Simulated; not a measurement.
In2Au:

```
Au In
1.0
     0.00000    3.25100    3.25100
     3.25100    0.00000    3.25100
     3.25100    3.25100    0.00000
Au In
1 2
Direct
  0.00000 0.00000 0.00000
  0.75000 0.75000 0.75000
  0.25000 0.25000 0.25000
```

Base run:

| Property | Result |
| --- | --- |
| Program | unnamed code |
| Functional | PBEsol |
| Potentials or basis | built-in PAW |
| Cutoff | 420 eV (not typed: the program's choice for these potentials) |
| k mesh | 7 × 7 × 7 |
| Occupations | fermi-dirac, width 0.05 eV |
| Spin | no spin polarisation |

Its results: band gap on the k mesh none (metal or under the smearing width); pressure 1.5 GPa.

Q: The run is repeated on the same cell with these changes: functional from PBEsol to PBE0; k mesh from 7 × 7 × 7 to 4 × 4 × 4. What comes out?

A: Band gap on the k mesh none (metal or under the smearing width); pressure 3.0 GPa.

Several settings changed at once, so the effect can't be laid on one alone.

Caveats: some runs use coarse meshes; the PAW data sets come from PBE, with cores solved anew for the run's functional, which leaves a small shift of forces and pressure; the thresholds are loose for stress (some runs).

Of two timed runs behind this (inputs of 3 atoms), the shorter took 1.8 s of wall time and the longer 19 s, on 1 to 2 threads of Arm Neoverse V1 or Intel Xeon at 2.3 GHz. Among them: PBEsol single point, 1.8 s on one thread. The hosts were shared, so the times are rough. The program was a development build.
